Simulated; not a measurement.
ZrSeS:

```
CELL_PARAMETERS angstrom
3.75002 0.00000 0.00000
-1.87501 3.24762 0.00000
0.00000 0.00000 6.23482
ATOMIC_POSITIONS crystal
Zr 0.00000 0.00000 0.01251
Se 0.66667 0.33333 0.75338
S 0.33333 0.66667 0.23411
```

The cell comes from a database or a generator and needn't be the stable form of this composition.

Program: an electronic-structure code. Alike in all runs: task band structure; potentials or basis built-in PAW; cell as given.

Order these runs on this cell by their pressure, lowest first.
A. level PBEsol; spin SOC, no magnetisation; k mesh 8 × 8 × 5; cutoff (eV) 420; smearing fermi-dirac 0.05 eV; points for each segment of the path 14
B. level r2SCAN; spin off; k mesh 12 × 12 × 4; cutoff (eV) 500; smearing fixed; level r2scan; run kind scf
C. level LDA; spin off; k mesh 8 × 8 × 5; cutoff (eV) 420; smearing fermi-dirac 0.05 eV; points for each segment of the path 14

C (-4.4 GPa), A (-2.4 GPa), B (0.0 GPa).

Caveats: the PAW data sets come from PBE, with cores solved anew for the run's functional, which leaves a small shift of forces and pressure; this functional lacks dispersion, which binds the layers, so the pressure and a relaxed spacing across them are unreliable (some runs).

Not every run made on this cell is shown here.

Wall times with 3 atoms in the input: r2SCAN band structure, 8.6 s on 2 threads of AMD EPYC 7R13 (Zen 3); LDA band structure, 15 s on one thread of Intel Xeon at 2.3 GHz; PBEsol band structure with spin-orbit coupling, 54 s on 2 threads of Arm Neoverse V2. The times give a sense of scale, and aren't a controlled comparison. The hosts were shared, and the program was a development build.
